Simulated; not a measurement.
## YCrO4: the effect of functional

Crystal: YCrO4.

```
Y Cr O
1.0
    -3.55600    3.55600    3.12550
     3.55600   -3.55600    3.12550
     3.55600    3.55600   -3.12550
Y Cr O
2 2 8
Direct
  0.75000 0.25000 0.50000
  0.00000 0.00000 0.00000
  0.25000 0.75000 0.50000
  0.50000 0.50000 0.00000
  0.66800 0.85000 0.18200
  0.60000 0.91800 0.68200
  0.66800 0.48600 0.81800
  0.23600 0.91800 0.31800
  0.08200 0.76400 0.68200
  0.15000 0.33200 0.81800
  0.08200 0.40000 0.31800
  0.51400 0.33200 0.18200
```

Alike in all runs:

```yaml
Program: an electronic-structure code
Task: band structure
Potentials_or_basis: all-electron LAPW, scalar-relativistic
Cutoff: 542 eV (chosen from the basis error)
Basis_error_allowed: 0.002 eV/atom
k_mesh: 6 × 6 × 6
Occupations: fermi-dirac, width 0.05 eV
Spin: collinear spin, ferromagnetic start
Starting_moments: "[0.0, 0.0, 3.0, 3.0, 0.0, 0.0, 0.0, 0.0, 0.0, 0.0, 0.0, 0.0] μB"
```

```tsv
functional	pressure (GPa)	moment (μB)	largest force (eV/Å)
LDA	?	?	?
PBEsol	1.1	1.99	1.30
r2SCAN	2.9	2.00	1.27
```

Problem. What does the run with functional LDA give?

Solution. Pressure -3.6 GPa; moment 1.90 μB; largest force 1.07 eV/Å.

Caveats: only a ferromagnetic start was run, and an antiferromagnetic order may lie lower in energy; forces of over 1 eV/Å show positions far from the minimum, so gaps and moduli don't describe the material at rest.

Runs at the PBE level aren't shown here.

Wall times with 12 atoms in the input: PBEsol band structure, 2.1 min; LDA band structure, 2.2 min; r2SCAN band structure, 11 min. They ran on 8 threads of Intel Xeon Platinum 8488C (Sapphire Rapids). Launch command: `dft run input.yaml --threads 8 --pin off --max-ram 28672MiB --backend cpu --events-out ev --progress --plain --runs-dir out`. This isn't a like-for-like benchmark. The hosts were shared, and the program was a development build.
